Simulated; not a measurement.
## Does TaSnS3 in Pm-3m form from SnS and TaS2?

Plane-wave DFT with scalar-relativistic PAW potentials, cutoff 420 eV, Γ-centred meshes chosen by cell and gap, Gaussian smearing with energies taken to zero width. Every cell was relaxed (cell and atoms) in a run of its own, within the symmetry of its start. Functional: PBEsol.

The ternary relaxed to Pm-3m, 5 atoms in the computed cell, a = 4.757 Å; sites (symmetry × multiplicity) Ta m-3m × 1, Sn m-3m × 1, S 4/mm.m × 3.

Total energies hold large constants for each element; a whole number of eV per atom of each element is taken off below, which cancels in a balanced reaction.

| compound | lowest structure computed | structures tried | V (Å³/atom) | gap on mesh (eV) | E (eV per formula unit, common shift removed) |
| --- | --- | --- | --- | --- | --- |
| TaSnS3 | Pm-3m | 1 | 21.53 | 0.00 | -2.4838 |
| SnS | Pnma | 7 | 23.39 | 0.74 | -0.6460 |
| TaS2 | P6_3/mmc | 9 | 18.93 | 0.00 | -3.6459 |

Task: Balance the reaction and work out its energy at 0 K.

Result: The balance is SnS + TaS2 → TaSnS3. ΔE = 1.808 eV per formula unit, 362 meV/atom, and the volume changes by 4.0 %. This form of the ternary lies above these binaries, so at 0 K it is at best metastable, by at least this much, an amount that few known phases reach. A lower form of a binary that wasn't tried would raise the value, and a lower form of the ternary would lower it.

Spin-orbit coupling is left out, which matters for the bands of heavy elements. Each cell of TaS2 holds layers, and where no dispersion correction was added their binding is poorly described. Spin polarisation was left out, and a magnetic state may lie lower.

Cost: 3 timed runs behind this (PBEsol cell relaxation; inputs of 5 to 8 atoms) took 20 to 98 s of wall time each, on 1 to 4 threads of Arm Neoverse V1 or Intel Xeon 6975P-C (Granite Rapids). Launch command of the longest: `dft run input.yaml --threads 4 --pin off --max-ram 9216MiB --backend cpu --events-out ev --progress --plain --runs-dir out`. The hosts were shared, and the program was a development build.
